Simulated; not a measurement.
## LiTiTe2 (P-3m1): majority and minority states

```
Li Ti Te
1.0
     4.00215    0.00000    0.00000
    -2.00107    3.46596    0.00000
     0.00000    0.00000    6.87855
Li Ti Te
1 1 2
Direct
  0.00000 0.00000 0.50000
  0.00000 0.00000 0.00000
  0.33333 0.66667 0.23864
  0.66667 0.33333 0.76136
```

The source of the geometry is a structure from the Materials Project; atoms and cell stay fixed.

Settings: PBE, 10×10×5 k mesh, Fermi–Dirac smearing of 0.05 eV. LAPW is all-electron LAPW. Site moments are integrated in spheres about the atoms. Start moments (μB): Ti2 0.8.

Density of states, smoothed by a Gaussian of 0.15 eV:

```csv
E − E_F (eV),majority (states/eV/cell),minority (states/eV/cell)
-7.00,0.00,0.00
-6.60,0.00,0.00
-6.20,0.00,0.00
-5.80,0.00,0.00
-5.40,0.16,0.05
-5.00,0.93,0.72
-4.60,1.69,1.67
-4.20,1.37,1.55
-3.80,0.94,0.84
-3.40,1.54,1.43
-3.00,1.59,1.56
-2.60,2.55,2.20
-2.20,2.03,2.45
-1.80,1.18,1.34
-1.40,0.61,0.68
-1.00,0.30,0.38
-0.60,0.86,0.16
-0.20,1.66,0.08
0.20,2.98,0.96
0.60,2.05,1.62
1.00,0.20,3.11
1.40,1.76,1.87
1.80,2.05,2.19
2.20,1.01,2.12
2.60,0.03,0.62
3.00,0.22,0.10
3.40,0.72,0.43
3.80,0.94,1.02
```

Task: What spin moment does the cell carry?

Result: 0.91 μB. Site moments (μB): Li1 0.00, Ti2 0.83, Te3 -0.04, Te4 -0.04.

Löwdin populations of d and f shells (filled inner shells left out):

```tsv
shell	up	down
Ti2 3d	1.93	0.94
```

Further occupied bands lie below the window, the nearest with its top at -10.9 eV.

The runs typed with the search for lower states off end where their start leads. Spin–orbit coupling is left out although heavy atoms are present. The magnetic state is the one that this cell and start allow. It needn't be the compound's measured order, which may need a larger cell or be absent.

Time and hardware: the run behind this (4 atoms in its input) needed 29 s of wall time on 2 threads of Intel Xeon 6975P-C (Granite Rapids), with a peak memory of 0.91 GiB. Launch command: `dft run input.yaml --threads 2 --pin off --max-ram 6144MiB --backend cpu --events-out ev --progress --plain --runs-dir out`. The host was shared, and the program was a development build.
